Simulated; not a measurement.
# Cu3Ag3P2S8: the band gap up the ladder of functionals

An exercise on one series of results from a longer session: the logs are not shown, and one member is left open.

The runs shown are made with an electronic-structure code. PAW datasets, plane waves. Spin-unpolarised throughout; all numbers are computed.

### The structure to begin with

The cell was relaxed beforehand with r2SCAN.

The symmetry is P1 (No. 1, triclinic); conventional cell a = 6.262 Å, b = 6.368 Å, c = 7.701 Å, α = 89.6°, β = 89.6°, γ = 89.5°, 19.19 Å³ an atom. Near Cu stand 4 S at 2.30–2.33 Å; near Cu stand 4 S at 2.29–2.34 Å; near Cu stand 4 S at 2.27–2.29 Å; near Ag stand 4 S at 2.49–2.56 Å; near Ag stand 4 S at 2.51–2.59 Å.

Coordinates:

```xyz
16
Lattice="6.2621 0.0016 0.0011 0.0544 6.3676 -0.0035 0.0483 0.0572 7.7007" Properties=species:S:1:pos:R:3 pbc="T T T"
Cu    3.2478    4.3826    5.7769
Cu    3.1845    4.4530    1.9622
Cu    0.1500    2.1198    5.7727
Ag    0.1574    2.0160    1.8738
Ag    0.1513    5.3751    3.8750
Ag    3.1696    0.9394    7.6564
P     3.2112    1.2259    3.8912
P     6.3155    5.2400    7.6644
S     2.6574    5.5843    3.8852
S     5.7084    0.8488    7.5374
S     5.2568    1.3205    3.9865
S     2.1334    4.9952    7.7012
S     5.5344    4.2216    6.0167
S     5.4649    4.3886    1.6889
S     2.4039    2.2230    5.5403
S     2.6202    2.1920    2.1591
```

Set-up of the first run:

input.yaml reads:

```yaml
crystal:
  lattice:
    - [6.2621269803, 0.0015950079, 0.0010505536]
    - [0.0544382782, 6.3676327794, -0.0035104195]
    - [0.0483414004, 0.0571653634, 7.7007421097]
  atoms:
    - { symbol: Cu, position: [0.5069315834, 0.6813972138, 0.7504152681] }
    - { symbol: Cu, position: [0.500513581, 0.6969045693, 0.2550527165] }
    - { symbol: Cu, position: [0.0153253025, 0.3261637092, 0.7497778009] }
    - { symbol: Ag, position: [0.0205187916, 0.3144026954, 0.243468838] }
    - { symbol: Ag, position: [0.0129760383, 0.8395966279, 0.503578073] }
    - { symbol: Ag, position: [0.4972688061, 0.1384741469, 0.9942335438] }
    - { symbol: P, position: [0.5072564635, 0.1878510621, 0.5053152898] }
    - { symbol: P, position: [0.9937567748, 0.8137243028, 0.995521951] }
    - { symbol: S, position: [0.4128871931, 0.8723514106, 0.5048678983] }
    - { symbol: S, position: [0.9029403403, 0.1242865902, 0.9787230692] }
    - { symbol: S, position: [0.8336971611, 0.2025155191, 0.5176505857] }
    - { symbol: S, position: [0.3262199112, 0.7754052003, 1.0003620833] }
    - { symbol: S, position: [0.8720493051, 0.6557448439, 0.7814885907] }
    - { symbol: S, position: [0.8650173994, 0.6870127588, 0.2195144737] }
    - { symbol: S, position: [0.3753485755, 0.3425548142, 0.7195574425] }
    - { symbol: S, position: [0.4132927734, 0.3416135052, 0.2804713755] }
kpoints:
  mp_grid: { grid: [4, 4, 4] }
  band_path:
    path:
      - [[0.0, 0.0, 0.0], [-0.5, -1.680112227186e-17, -1.822314295567e-17]]
      - [[1.206529683907e-21, -1.483888487448e-20, -0.5], [0.0, 0.0, 0.0], [2.357623877078e-18, -0.5, 5.699243967166e-17]]
      - [[-0.5, -0.5, -0.5], [0.0, 0.0, 0.0], [2.380252873832e-18, -0.5, -0.5]]
      - [[-0.5, -0.5, 3.766493745159e-17], [0.0, 0.0, 0.0], [-0.5, -1.702427017419e-17, -0.5]]
    npoints: 10
hamiltonian:
  xc: pbe
scf:
  occupations: { method: fermi_dirac, width: 0.02 }
  n_extra_bands: 8
output:
  forces: true
  stress: true
  eigenvalues: true
```

Steps of the session up to this table: PBE band path; r2SCAN; Single point with HSE06; Single point with PBE+SOC; Single point with PBE0.

One table of the session follows, with a row left open; its other results are not shown here.

```
  level  gap (eV)
    PBE      1.07
 r2SCAN         ?
  HSE06      2.35
PBE+SOC      1.06
   PBE0      3.06
```

Q: Estimate the row for r2SCAN from the others.

The run gave: gap (eV): 1.46. In the column «gap (eV)» it lies between PBE (1.07) and HSE06 (2.35).

Meshes: PBE 4×4×4, r2SCAN 4×4×4, HSE06 2×2×2, PBE+SOC 4×4×4, PBE0 2×2×2

PBE reaches 45 % of the HSE06 value, and r2SCAN 62 %. PBE0 lies 0.71 eV above HSE06, which differs from it by screening the long-range exchange.

To keep in mind: Warnings in the runs' records: stress scf threshold loose, stress exchange threshold loose.

Run times: 5 timed runs behind this (inputs of 16 atoms) needed 26 s to 1.9 min of wall time each (median 63 s), on one NVIDIA H100 GPU, with 2 threads of AMD EPYC 7R13 (Zen 3). Of these: r2SCAN single point, 26 s; PBE band structure, 35 s; PBE0 single point, 82 s; HSE06 single point, 1.9 min. Each time covers all that its run computed. The hosts were shared, so the times are rough. The program was a development build.
